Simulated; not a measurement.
Layered crystal of MoSe2, relaxed:

```
CELL_PARAMETERS angstrom
3.27620 0.00000 0.00000
-1.63810 2.83727 0.00000
0.00000 0.00000 12.73177
ATOMIC_POSITIONS crystal
Mo 0.33333 0.66667 0.25000
Mo 0.66667 0.33333 0.75000
Se 0.33333 0.66667 0.61848
Se 0.66667 0.33333 0.11848
Se 0.33333 0.66667 0.88152
Se 0.66667 0.33333 0.38152
```

Method: DFT PBE+D3(BJ), scalar-relativistic, plane waves, PAW. Settings: cutoff 420 eV, Γ-centred mesh 12×12×2 on the computed 6-atom cell, Gaussian smearing of 0.02 eV; no spin polarisation.

Task: What does it cost to take out one layer and relax it free-standing?

Result: 35.5 meV/Å² (110 meV/atom). The layer's area changes by +0.4 %. The gap on the mesh goes from 0.77 eV to 1.55 eV. The layer is isolated along c and computed on a 12×12×1 mesh.

Gaps are read on the k meshes alone.

Time and hardware: of two of the runs behind this (PBE+D3(BJ) cell relaxation), the shorter took 18 s of wall time and the longer 30 s, on 2 threads of AMD EPYC 7R43 (Zen 3) or Intel Xeon 6975P-C (Granite Rapids). Shared hosts; development build.
